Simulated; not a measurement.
Method: DFT PBE, scalar-relativistic, plane waves, PAW. Cutoff 420 eV, Γ-centred meshes of about 0.25 Å⁻¹ or finer for metals and 0.3 Å⁻¹ for insulators (2π included), Gaussian smearing. No spin polarisation.

Temperature and zero-point effects are left out.

Compare these two cells of InAs, each relaxed at this level.

A.

Space group I4mm (No. 107). a = 3.874 Å, b = 3.874 Å, c = 6.837 Å, α = 90.00°, β = 90.00°, γ = 90.00°
```json
{"atom": "In", "site": "2a", "symmetry": "4mm", "x": "0.5000", "y": "0.5000", "z": "0.4838"}
{"atom": "As", "site": "2a", "symmetry": "4mm", "x": "0.5000", "y": "0.5000", "z": "0.0882"}
```

B.

Space group F-43m (No. 216). a = 6.186 Å, b = 6.186 Å, c = 6.186 Å, α = 90.00°, β = 90.00°, γ = 90.00°
```
atom  site  symmetry       x       y       z
  In    4d      -43m  0.2500  0.2500  0.7500
  As    4b      -43m  0.5000  0.0000  0.0000
```

**Question.** Which would you expect to be lower, and how large is the difference?

**Answer.** B is lower, by 191 meV/atom. A has space group I4mm (No. 107), 25.6 Å³/atom and no gap on its mesh; B has the zinc blende type, space group F-43m (No. 216), 29.6 Å³/atom and no gap. Counting As atoms around In (those within 1.25 times the shortest such distance or 1.15 times the sum of covalent radii), A has In 5 and B has In 4. The lower one is the more open, so pressure narrows the difference. In A, In has 5 As at 2.71–2.83 Å; As has 5 In at 2.71–2.83 Å. In B, In is surrounded by 4 As at 2.68 Å; As is surrounded by 4 In at 2.68 Å. Both come from trial cells of a structure search. B has the structure into which a cell as deposited in COD relaxes.

The zero gap of F-43m may come from the functional, which often closes small gaps. With atoms moved at random, B came back. A had no clear such test and can be a saddle point.

Wall-clock times, where recorded: PBE cell relaxation (5 runs, 2 atoms), 12 s to 1.7 min each on one thread; PBE phonon run, 56 s on 3 threads. They ran on Arm Neoverse V2. Launch command of the longest: `dft run input.yaml --threads 1 --pin off --max-ram 2560MiB --backend cpu --events-out ev --progress --plain --runs-dir out`. This isn't a like-for-like benchmark. The hosts were shared with other jobs. The program was a development build.
